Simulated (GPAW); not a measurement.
Runs of GPAW 26.7.0 on CaO. The structure is cubic, space group Fm-3m (No. 225). Conventional cell: a = 4.807 Å, b = 4.807 Å, c = 4.807 Å, α = 90.00°, β = 90.00°, γ = 90.00°. Around Ca (site symmetry m-3m) lie 6 O at 2.40 Å. O (site symmetry m-3m) is surrounded by 6 Ca at 2.40 Å. The cell is a database's computed one.

```csv
task,level,potentials or basis,cell,smearing,optimizer,fmax,max steps,convergence,eigensolver,gap on the mesh (eV),pressure (GPa),relaxed volume (Å³/atom)
relaxation of cell and atoms,RPBE+D4,"the program's PAW data sets (release 1.2.1) made for this functional, pw",relaxed,fermi-dirac 0.05 eV,FIRE,0.01 eV/Å,60,density=1e-05 forces=0.0001,-,3.80,-0.1,14.14
relaxation of cell and atoms,revPBE+D3(BJ),"the program's PAW data sets (release 1.2.1) made for this functional, pw",relaxed,fermi-dirac 0.05 eV,FIRE,0.02 eV/Å,40,density=1e-05 forces=0.0001,-,3.77,0.1,13.72
relaxation of cell and atoms,BLYP+D4,"PAW data sets generated in the run's folder for this functional, pw",relaxed,fermi-dirac 0.05 eV,FIRE,0.05 eV/Å,40,density=1e-05 forces=0.0001,davidson,3.78,0.5,13.93
relaxation of cell and atoms,PBEsol+D4,"PAW data sets generated in the run's folder for this functional, pw",relaxed,fermi-dirac 0.05 eV,LBFGS,0.01 eV/Å,40,density=1e-05 forces=0.0001,-,3.58,0.1,13.47
single point,PBEsol,"PAW data sets generated in the run's folder for this functional, pw",as given,gaussian 0.05 eV,-,-,-,-,-,3.59,(b),-
relaxation of cell and atoms,RPBE+D3(BJ),"the program's PAW data sets (release 1.2.1) made for this functional, pw",relaxed,fermi-dirac 0.05 eV,BFGS,0.02 eV/Å,100,density=1e-05 forces=0.0001,-,(c),0.0,(a)
relaxation of cell and atoms,BLYP+D3(BJ),"PAW data sets generated in the run's folder for this functional, pw",relaxed to 10 GPa,fermi-dirac 0.05 eV,FIRE,0.02 eV/Å,100,density=1e-05 forces=0.0001,davidson,3.75,9.8,-
relaxation of cell and atoms,PBEsol+D3(BJ),"PAW data sets generated in the run's folder for this functional, pw",relaxed,fermi-dirac 0.05 eV,LBFGS,0.01 eV/Å,40,density=1e-05 forces=0.0001,-,3.57,0.0,13.25
```

Alike in all rows: no spin polarisation; k mesh 10 × 10 × 10; cutoff (eV) 800.

**Question.** Estimate the missing entries.

**Answer.** (a) 12.07; (b) -2.1; (c) 3.73.

Caveats: the real-space grid changes only in steps as the cell moves (some runs).

A k mesh can miss the band edges.

Runs at the PBE level aren't shown here.

Time and hardware: 8 timed runs behind this (inputs of 2 atoms) took 26 s to 6.8 min of wall time each (median 1.9 min), on one thread of Arm Neoverse V1. Among them: PBEsol single point, 26 s; PBEsol+D3(BJ) cell relaxation, 83 s; RPBE+D3(BJ) cell relaxation, 1.8 min; BLYP+D4 cell relaxation, 2 min; BLYP+D3(BJ) cell relaxation, 5.4 min; RPBE+D4 cell relaxation, 6.8 min. The times give a sense of scale, and aren't a controlled comparison. The hosts were shared, so the times are rough.
